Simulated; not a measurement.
**²³Na fingerprints of the forms of Na₃MgPCO₇**

Level of theory: DFT, PBE, plane waves and PAW, scalar-relativistic, 420 eV cutoff. Q(²³Na) = 104.0 mb, I = 3/2. The cells come from the COD and the Materials Project (computed, not necessarily observed phases), with the atoms as given or relaxed (PBE, cell held). Calculated pressures reach 3 GPa in size and forces 0.4 eV/Å in them. Spin–orbit coupling is left out.

(1) Rank the structures by their largest ²³Na |C_Q|, smallest first.
A.
Na3MgPCO7
```cif
data_Na3MgPCO7
_symmetry_space_group_name_H-M 'P2_1/m'
_symmetry_Int_Tables_number 11
_cell_length_a 5.1560
_cell_length_b 6.6165
_cell_length_c 8.8266
_cell_angle_alpha 90.000
_cell_angle_beta 90.308
_cell_angle_gamma 90.000
loop_
_atom_site_label
_atom_site_type_symbol
_atom_site_symmetry_multiplicity
_atom_site_Wyckoff_symbol
_atom_site_fract_x
_atom_site_fract_y
_atom_site_fract_z
Na1 Na 4 f 0.7488 0.9943 0.2651
Na5 Na 2 e 0.7630 0.2500 0.9184
Mg Mg 2 e 0.7822 0.7500 0.6466
P P 2 e 0.7074 0.2500 0.5852
C C 2 e 0.7299 0.7500 0.9369
O13 O 2 e 0.9573 0.7500 0.8747
O15 O 2 e 0.5267 0.7500 0.8493
O17 O 2 e 0.7063 0.7500 0.0822
O19 O 4 f 0.7793 0.4383 0.6820
O23 O 2 e 0.8503 0.2500 0.4317
O25 O 2 e 0.5909 0.7500 0.4462
```
B.
Na3MgPCO7
```cif
data_Na3MgPCO7
_symmetry_space_group_name_H-M 'P2_1'
_symmetry_Int_Tables_number 4
_cell_length_a 5.3034
_cell_length_b 6.5848
_cell_length_c 9.0202
_cell_angle_alpha 90.000
_cell_angle_beta 90.289
_cell_angle_gamma 90.000
loop_
_atom_site_label
_atom_site_type_symbol
_atom_site_symmetry_multiplicity
_atom_site_Wyckoff_symbol
_atom_site_fract_x
_atom_site_fract_y
_atom_site_fract_z
Na1 Na 2 a 0.0005 0.5116 0.0046
Na2 Na 2 a 0.4531 0.8103 0.1671
Na3 Na 2 a 0.5012 0.5144 0.4890
Mg Mg 2 a 0.0164 0.2557 0.2941
P P 2 a 0.9778 0.7595 0.3469
C C 2 a 0.4902 0.2594 0.1529
O13 O 2 a 0.3204 0.2586 0.0478
O14 O 2 a 0.7306 0.2503 0.1183
O15 O 2 a 0.0736 0.9454 0.2540
O16 O 2 a 0.0430 0.5653 0.2560
O17 O 2 a 0.4216 0.2649 0.2902
O18 O 2 a 0.6908 0.7769 0.3702
O19 O 2 a 0.1197 0.7530 0.4988
```

## Answers

(1) A (4.37 MHz), B (5.57 MHz).

Of two timed runs behind this (inputs of 26 atoms), the shorter took 2.2 min of wall time and the longer 2.9 min, on one thread of Arm Neoverse V1 or Arm Neoverse V2. Launch command of the longer: `dft run input.yaml --threads 1 --pin off --max-ram 2560MiB --backend cpu --events-out ev --progress --plain --runs-dir out`. The hosts were shared with other jobs. The program was a development build.
